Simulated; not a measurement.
SrAlGeH (P3m1), clamped-ion strain scan

The calculation used DFT PBEsol, scalar-relativistic, plane waves, PAW. Cutoff 420 eV, Γ-centred 9×9×6 k-points, Gaussian smearing of 0.05 eV. No spin polarisation. Energies are free energies at this smearing, counted from the undisturbed cell; pressure is positive in compression.

The undisturbed cell (as given, not relaxed at this level; it stands at -1.9 GPa, and it needn't be the usual structure):

```yaml
crystal:
  lattice:
    - [4.26579, 0.00000, 0.00000]
    - [-2.13290, 3.69428, 0.00000]
    - [0.00000, 0.00000, 4.96727]
  atoms:
    - { symbol: Sr, position: [0.33333, 0.66667, 0.00460] }
    - { symbol: Al, position: [0.00000, 0.00000, 0.45805] }
    - { symbol: Ge, position: [0.66667, 0.33333, 0.56130] }
    - { symbol: H, position: [0.00000, 0.00000, 0.10525] }
```

The cell is strained by ε times the Voigt pattern (1, 0, 0, 0, 0, 0) (xx, yy, zz, yz, xz, xy; engineering shear) with fractional coordinates fixed.

| ε | ΔE (meV/atom) | stress summed along the pattern (GPa, tension positive) | pressure (GPa) | gap on the mesh (eV) |
| --- | --- | --- | --- | --- |
| -0.1000 | 82.2 | -17.50 | 6.7 | 0.13 |
| -0.0500 | 11.6 | ? | 1.7 | ? |
| 0.0000 | 0.0 | 1.95 | -1.9 | 0.61 |
| 0.0250 | 10.8 | 5.03 | -3.2 | 0.45 |
| 0.0750 | 56.4 | 9.57 | -5.2 | 0.18 |

Question: Give the withheld values.

Answer: stress summed along the pattern (GPa, tension positive) at ε = -0.0500: -6.20; gap on the mesh (eV) at ε = -0.0500: 0.50.

Cost: 5 of the runs behind this (PBEsol single point; inputs of 4 atoms) took 12 to 31 s of wall time each (median 25 s), on one thread (processor not recorded). The program was a development build.
